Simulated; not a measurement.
# Cd2SeS: single point with PBEsol

The system is Cd2SeS.

```
Cd Se S
1.0
     4.29765    0.00000    0.00000
    -2.14883    3.72188    0.00000
     0.00000    0.00000    7.00787
Cd Se S
2 1 1
Direct
  0.32589 0.66516 0.01239
  0.99756 0.00265 0.49591
  0.34341 0.66338 0.62425
  0.00780 0.99510 0.12121
```

The cell comes from a database or a generator and needn't be the stable form of this composition.

The cell isn't the ideal one: atoms moved at random, drawn with an rms of 0.05 Å.

| Quantity | Value |
| --- | --- |
| Program | unnamed code |
| Task | single point |
| Functional | PBEsol |
| Potentials or basis | all-electron LAPW, scalar-relativistic |
| Cutoff | 283 eV (chosen from the basis error) |
| Basis error allowed | 0.001 eV/atom |
| k mesh | 7 × 7 × 4 |
| Occupations | fermi-dirac, width 0.05 eV |
| Spin | no spin polarisation |

| Property | Result |
| --- | --- |
| Pressure | -2.8 GPa |
| Largest force | 0.409 eV/Å |
| Band gap on the k mesh | 0.57 eV, direct |
| Loewdin charges | Cd +1.24, +1.22; Se -1.03; S -1.05 e |

Forces on the atoms (eV/Å):
```
Cd   0.283 -0.078 -0.057
Cd   0.304 -0.080 -0.262
Se  -0.303  0.072  0.160
S   -0.284  0.086  0.159
```

Stress tensor (GPa, compression positive):
```
-2.52  0.14 -0.52
 0.14 -2.45  0.14
-0.52  0.14 -3.39
```

Levels at points of the mesh, in eV from the valence-band top:
| k point | band 36 | band 37 | band 38 | band 39 | band 40 | band 41 | band 42 | band 43 |
| --- | --- | --- | --- | --- | --- | --- | --- | --- |
| (0.00, 0.00, 0.00) | -0.82 | -0.16 | -0.07 | 0.00 | 0.57 | 2.17 | 5.94 | 5.98 |
| (0.00, 0.00, -0.50) | -0.77 | -0.64 | -0.28 | -0.16 | 2.14 | 2.38 | 5.43 | 5.91 |

It took 2.4 min on 2 threads of Arm Neoverse V2, on a shared host, peak memory 1 GiB.

Caveat: the atomic charges don't sum to the cell's charge.
